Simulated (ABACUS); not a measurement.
# InRh (Pm-3m) in ABACUS: reference runs

How does InRh come out in PBE? The cell is run as given and disturbed.

Program: ABACUS 3.10.1. These are calculated values, not measurements. Logs are shortened: lines on timing, memory, paths and dates and some standing lists are left out, and cuts for length are marked.

## Step 1: The crystal as given

It takes space group Pm-3m (No. 221, cubic). Conventional cell: a = 3.196 Å, b = 3.196 Å, c = 3.196 Å, α = 90.00°, β = 90.00°, γ = 90.00°. In (site symmetry m-3m) has 8 Rh at 2.77 Å as nearest neighbours. Rh (site symmetry m-3m) has 8 In at 2.77 Å as nearest neighbours.

## Step 2: Single point, PBE

INPUT

```
INPUT_PARAMETERS
suffix              InRh
calculation         scf
basis_type          pw
pseudo_dir          ./
symmetry            1
dft_functional      pbe
ecutwfc             89
pseudo_rcut         10
nspin               1
nbands              19
ks_solver           dav
smearing_method     fd
smearing_sigma      0.00367493
scf_thr             1e-08
scf_nmax            100
mixing_type         broyden
mixing_beta         0.7
cal_force           1
cal_stress          1
kpar                4
```

STRU

```
ATOMIC_SPECIES
In 114.8180 In.upf
Rh 102.9055 Rh.upf

LATTICE_CONSTANT
1.8897261246

LATTICE_VECTORS
3.1960000000 0.0000000000 0.0000000000
0.0000000000 3.1960000000 0.0000000000
0.0000000000 0.0000000000 3.1960000000

ATOMIC_POSITIONS
Direct

In
0.0
1
0.5000000000 0.5000000000 0.5000000000 1 1 1

Rh
0.0
1
0.0000000000 0.0000000000 0.0000000000 1 1 1
```

KPT

```
K_POINTS
0
Gamma
8 8 8 0 0 0
```

Potentials or basis: PseudoDojo NC SR 0.4.1 PBE standard, plane waves.

Run with:

```
$ OMP_NUM_THREADS=1 mpirun -np 4 abacus > log
```

running log:

```text
ABACUS v3.10.1

               Atomic-orbital Based Ab-initio Computation at UStc

 ------------------------------------------------------------------------------------

 READING GENERAL INFORMATION
                           global_out_dir = OUT.InRh/
                           global_in_card = INPUT
                               pseudo_dir = ./
                              orbital_dir =
                                    DSIZE = 4
                                    GSIZE = 1

 READING UNITCELL INFORMATION
                                    ntype = 2
                  lattice constant (Bohr) = 1.88973
              lattice constant (Angstrom) = 1

 READING ATOM TYPE 1
                               atom label = In
                      L=0, number of zeta = 1
                      L=1, number of zeta = 1
                      L=2, number of zeta = 1
             number of atom for this type = 1

 READING ATOM TYPE 2
                               atom label = Rh
                      L=0, number of zeta = 1
                      L=1, number of zeta = 1
                      L=2, number of zeta = 1
             number of atom for this type = 1

                        TOTAL ATOM NUMBER = 2
DIRECT COORDINATES
    atom                   x                   y                   z     mag                  vx                  vy                  vz
taud_In1            0.5000000000        0.5000000000        0.5000000000  0.0000        0.0000000000        0.0000000000        0.0000000000
taud_Rh1            0.0000000000        0.0000000000        0.0000000000  0.0000        0.0000000000        0.0000000000        0.0000000000

                          Volume (Bohr^3) = 220.301
                             Volume (A^3) = 32.6452

 Lattice vectors: (Cartesian coordinate: in unit of a_0)
               +3.196                  +0                  +0
                   +0              +3.196                  +0
                   +0                  +0              +3.196
 Reciprocal vectors: (Cartesian coordinate: in unit of 2 pi/a_0)
            +0.312891                  -0                  +0
                   -0           +0.312891                  -0
                   +0                  -0           +0.312891
 The esolver type has been set to : ksdft_pw

                PAO radial cut off (Bohr) = 10

 Read in pseudopotential file is In.upf
                     pseudopotential type = NC
          exchange-correlation functional = PBE
                 nonlocal core correction = 1
                        valence electrons = 13
                                     lmax = 2
                           number of zeta = 3
                     number of projectors = 6
                           L of projector = 0
                           L of projector = 0
                           L of projector = 1
                           L of projector = 1
                           L of projector = 2
                           L of projector = 2
                PAO radial cut off (Bohr) = 10

 Read in pseudopotential file is Rh.upf
                     pseudopotential type = NC
          exchange-correlation functional = PBE
                 nonlocal core correction = 1
                        valence electrons = 17
                                     lmax = 2
                           number of zeta = 4
                     number of projectors = 6
                           L of projector = 0
                           L of projector = 0
                           L of projector = 1
                           L of projector = 1
                           L of projector = 2
                           L of projector = 2
     initial pseudo atomic orbital number = 19

 SETUP THE ELECTRONS NUMBER
            electron number of element In = 13
      total electron number of element In = 13
            electron number of element Rh = 17
      total electron number of element Rh = 17
            AUTOSET number of electrons:  = 30
                           occupied bands = 15
                                   NBANDS = 19
                                   NLOCAL = 18

%%%%%%%%%%%%%%%%%%%%%%%%%%%%%%%%%%%%%%%%%%%%%%%%%%%%%%%%%%%%%%%%%%%%%%%%%%%%%%%%%%%%%%%%%%%%%%%%%%%%%%%%%%
 Warning: the number of valence electrons in pseudopotential > 3 for In: [Kr] 4d10 5s2 5p1
 Warning: the number of valence electrons in pseudopotential > 9 for Rh: [Kr] 4d8 5s1
 Pseudopotentials with additional electrons can yield (more) accurate outcomes, but may be less efficient.
 If you're confident that your chosen pseudopotential is appropriate, you can safely ignore this warning.
%%%%%%%%%%%%%%%%%%%%%%%%%%%%%%%%%%%%%%%%%%%%%%%%%%%%%%%%%%%%%%%%%%%%%%%%%%%%%%%%%%%%%%%%%%%%%%%%%%%%%%%%%%

 SETUP THE PLANE WAVE BASIS
 energy cutoff for charge/potential (unit:Ry) = 356
            fft grid for charge/potential = [ 40, 40, 40 ]
                        fft grid division = [ 1, 1, 1 ]
        big fft grid for charge/potential = [ 40, 40, 40 ]
                                     nbxx = 64000
                                     nrxx = 64000

 SETUP PLANE WAVES FOR CHARGE/POTENTIAL
                    number of plane waves = 24885
                         number of sticks = 1041

 PARALLEL PW FOR CHARGE/POTENTIAL
     PROC   COLUMNS(POT)             PW
        1           1041          24885
 --------------- sum -------------------
        1           1041          24885
                            number of |g| = 276
                                  max |g| = 32.1115
                                  min |g| = 0

----------- Double Check Mixing Parameters Begin ------------
mixing_type: broyden
mixing_beta: 0.7
mixing_gg0: 1
mixing_gg0_min: 0.1
mixing_ndim: 8
----------- Double Check Mixing Parameters End ------------

 LATTICE VECTORS: (CARTESIAN COORDINATE: IN UNIT OF A0)
               +3.196                  +0                  +0
                   +0              +3.196                  +0
                   +0                  +0              +3.196
                       right hand lattice = 1
                                   NORM_A = 3.196
                                   NORM_B = 3.196
                                   NORM_C = 3.196
                           ALPHA (DEGREE) = 90
                           BETA  (DEGREE) = 90
                           GAMMA (DEGREE) = 90

 The lattice vectors have been changed (STRU_SIMPLE.cif)

(for optimal symmetric configuration:)
                             BRAVAIS TYPE = 1
                     BRAVAIS LATTICE NAME = 01. Cubic P (simple)
                                    ibrav = 1
                                    IBRAV = 1
                                  BRAVAIS = SIMPLE CUBIC
                       LATTICE CONSTANT A = 3.196
Original cell was already a primitive cell.
                        ROTATION MATRICES = 48
              PURE POINT GROUP OPERATIONS = 48
                   SPACE GROUP OPERATIONS = 48
                              POINT GROUP = O_h
               POINT GROUP IN SPACE GROUP = O_h

 SETUP K-POINTS
                                    nspin = 1
                   Input type of k points = Monkhorst-Pack(Gamma)
                                   nkstot = 512
                       right hand lattice = 1
(for reciprocal lattice: )
                             BRAVAIS TYPE = 1
                     BRAVAIS LATTICE NAME = 01. Cubic P (simple)
                                    ibrav = 1
                       right hand lattice = 1
(for k-lattice: )
                             BRAVAIS TYPE = 1
                     BRAVAIS LATTICE NAME = 01. Cubic P (simple)
                                    ibrav = 1
                       right hand lattice = 1
                        ROTATION MATRICES = 48
                               nkstot_ibz = 35
K-POINTS REDUCTION ACCORDING TO SYMMETRY
     IBZ    DIRECT_X    DIRECT_Y    DIRECT_Z  WEIGHT  ibz2bz
       1  0.00000000  0.00000000  0.00000000  0.0020       0
       2  0.12500000  0.00000000  0.00000000  0.0117       1
       3  0.25000000  0.00000000  0.00000000  0.0117       2
       4  0.37500000  0.00000000  0.00000000  0.0117       3
       5  0.50000000  0.00000000  0.00000000  0.0059       4
       6  0.12500000  0.12500000  0.00000000  0.0234       9
[... 22 lines left out ...]
      29  0.37500000  0.37500000  0.25000000  0.0469     155
      30  0.50000000  0.37500000  0.25000000  0.0469     156
[... 5 further k points ...]

                               nkstot now = 35
[... K-POINTS DIRECT COORDINATES: 35 rows ...]

           k-point number in this process = 9
       minimum distributed K point number = 8
[... stars of the k points ...]

[... K-POINTS CARTESIAN COORDINATES: 9 rows ...]

[... K-POINTS DIRECT COORDINATES: 9 rows ...]

 SETUP PLANE WAVES FOR WAVE FUNCTIONS
     energy cutoff for wavefunc (unit:Ry) = 89
              fft grid for wave functions = [ 40, 40, 40 ]
                    number of plane waves = 3743
                         number of sticks = 293

 PARALLEL PW FOR WAVE FUNCTIONS
     PROC   COLUMNS(POT)             PW
        1            293           3743
 --------------- sum -------------------
        1            293           3743

 SETUP NONLOCAL PSEUDOPOTENTIALS IN PLANE WAVE BASIS
 In non-local projectors:
 projector 1 L=0
 projector 2 L=0
 projector 3 L=1
 projector 4 L=1
 projector 5 L=2
 projector 6 L=2
 Rh non-local projectors:
 projector 1 L=0
 projector 2 L=0
 projector 3 L=1
 projector 4 L=1
 projector 5 L=2
 projector 6 L=2
      TOTAL NUMBER OF NONLOCAL PROJECTORS = 36

 Init Non-Local PseudoPotential table :
 Init Non-Local-Pseudopotential done.

                                     npwx = 3120

 Make real space PAO into reciprocal space.
       max mesh points in Pseudopotential = 1001
     dq(describe PAO in reciprocal space) = 0.01
                                    max q = 1136

 number of pseudo atomic orbitals for In is 3
WARNING: norm of atomic wavefunction # 2 of atomic type In is 0.999992, renormalized
WARNING: norm of atomic wavefunction # 3 of atomic type In is 0.998067, renormalized

 number of pseudo atomic orbitals for Rh is 4
WARNING: norm of atomic wavefunction # 3 of atomic type Rh is 0.999998, renormalized
WARNING: norm of atomic wavefunction # 4 of atomic type Rh is 0.999701, renormalized

 -------------------------------------------
 SELF-CONSISTENT
 -------------------------------------------
                                 init_chg = atomic

 PW ALGORITHM --------------- ION=   1  ELEC=   1--------------------------------
 Notice: Threshold on eigenvalues was too large.
 hsover_error=0.3 > DRHO=0.0477213
 Origin diag ethr = 0.01
 New diag ethr = 0.000159071

 Density error is 0.0497221746364
                          Error Threshold = 0.000159070936384
----------------------------------------------------------
     Energy           Rydberg                 eV
----------------------------------------------------------
 E_KohnSham     -367.5273533107      -5000.4661758841
 E_Harris       -370.0292907929      -5034.5067816826
 E_Fermi        1.3880981138         18.8860437303
----------------------------------------------------------
[... 63 lines left out ...]
 Density error is 1.74012803721e-09
                          Error Threshold = 1.25587034103e-09
----------------------------------------------------------
     Energy           Rydberg                 eV
----------------------------------------------------------
 E_KohnSham     -367.5389274022      -5000.6236494787
 E_KS(sigma->0) -367.5385409251      -5000.6183911872
 E_Harris       -367.5390382995      -5000.6251583132
 E_band         -4.6410925368        -63.1453034452
 E_one_elec     -81.2437691550       -1105.3781875053
 E_Hartree      65.7412746603        894.4559291637
 E_xc           -78.1851379219       -1063.7633746538
 E_Ewald        -273.8505220313      -3725.9274999003
 E_entropy(-TS) -0.0007729543        -0.0105165830
 E_descf        0.0000000000         0.0000000000
 E_exx          0.0000000000         0.0000000000
 E_Fermi        1.3673085307         18.6031869410
----------------------------------------------------------

 charge density convergence is achieved
 final etot is -5000.6236495 eV
 EFERMI = 18.603186941 eV

 STATE ENERGY(eV) AND OCCUPATIONS    NSPIN == 1
 1/9 kpoint (Cartesian) = 0.0000 0.0000 0.0000 (3119 pws)
       1       -59.6207     0.00390625
       2       -27.5357     0.00390625
       3       -27.5357     0.00390625
       4       -27.5357     0.00390625
       5        3.49254     0.00390625
       6        3.49254     0.00390625
[... 11 lines left out ...]
      18        23.2111    3.69752e-43
      19        29.5836        0.00000
[... 88 lines left out ...]
       3       -27.5444      0.0468750
       4       -27.5342      0.0468750
       5        3.53898      0.0468750
       6        3.59388      0.0468750
[... 11 lines left out ...]
      18        24.3231    9.72676e-52
      19        29.8455        0.00000

[... levels at 3 further k points ...]

------------------------------------------------------------------------------------------
 TOTAL-FORCE (eV/Angstrom)
------------------------------------------------------------------------------------------
                       In1         0.0000000000         0.0000000000         0.0000000000
                       Rh1         0.0000000000         0.0000000000         0.0000000000
------------------------------------------------------------------------------------------

----------------------------------------------------------------
 TOTAL-STRESS (KBAR)
----------------------------------------------------------------
        66.8770499538        -0.0000000000         0.0000000000
        -0.0000000000        66.8770499538         0.0000000000
         0.0000000000         0.0000000000        66.8770499538
----------------------------------------------------------------
 TOTAL-PRESSURE: 66.877050 KBAR

 --------------------------------------------
 !FINAL_ETOT_IS -5000.6236494786826370 eV
 --------------------------------------------
```

Wall time 8.3 s (4 MPI ranks of Intel Xeon 6975P-C (Granite Rapids), shared host); peak memory 0.32 GiB.

What came out:

```yaml
Free_energy: -5000.6236 eV
Pressure: 6.7 GPa
Band_gap_on_the_k_mesh: none (metal or under the smearing width)
```

[end of part 1 of 2]
